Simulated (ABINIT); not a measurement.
Crystal: DyN.

```
CELL_PARAMETERS angstrom
0.00000 2.45250 2.45250
2.45250 0.00000 2.45250
2.45250 2.45250 0.00000
ATOMIC_POSITIONS crystal
Dy 0.00000 0.00000 0.00000
N 0.50000 0.50000 0.50000
```

| Item | Value |
| --- | --- |
| Program | ABINIT 10.8.3 (patched build) |
| Task | relaxation of cell and atoms |
| Functional | LDA |
| Potentials or basis | JTH PAW LDA v2.0 |
| Cutoff | 707 eV |
| k mesh | 7 × 7 × 7 |
| Occupations | fermi-dirac, width 0.05 eV |
| Spin | collinear spin, ferromagnetic start |
| Starting moments | [5.0, 0.0] μB |

At the start: pressure -10.8 GPa; volume 14.75 Å³/atom.

Problem. Where does the relaxation end?

Solution. Over 5 steps the energy falls by 36.6 meV/atom and the volume is 13.74 Å³/atom (-6.9 %); space group Fm-3m (No. 225, to 0.05 Å); moment 5.03 μB per cell.

Step by step:
| step | energy change (eV) | largest force (eV/Å) | pressure (GPa) | volume (Å³) |
| --- | --- | --- | --- | --- |
| 1 | 0.0000 | 0.0000 | -10.81 | 29.50 |
| 2 | -0.0517 | 0.0000 | -6.22 | 28.54 |
| 3 | -0.0730 | 0.0000 | 0.76 | 27.36 |
| 4 | -0.0733 | 0.0000 | -0.05 | 27.48 |
| 5 | -0.0733 | 0.0000 | 0.00 | 27.47 |

Final structure:
```
CELL_PARAMETERS angstrom
0.00000 2.39489 2.39489
2.39489 0.00000 2.39489
2.39489 2.39489 0.00000
ATOMIC_POSITIONS crystal
Dy 0.00000 0.00000 0.00000
N 0.50000 0.50000 0.50000
```

Caveat: the magnetic or orbital state may not be the lowest; without U or exact exchange the f levels are misplaced, which can close gaps and shift moments and volumes.

A run of the LDA cell relaxation behind this (2 atoms in its input) needed 2.7 min of wall time on 4 MPI ranks of Arm Neoverse V2. Launch command: `mpirun --bind-to none -np 4 abinit run.abi > log 2>&1`. The host was shared with other jobs, which can slow a run.
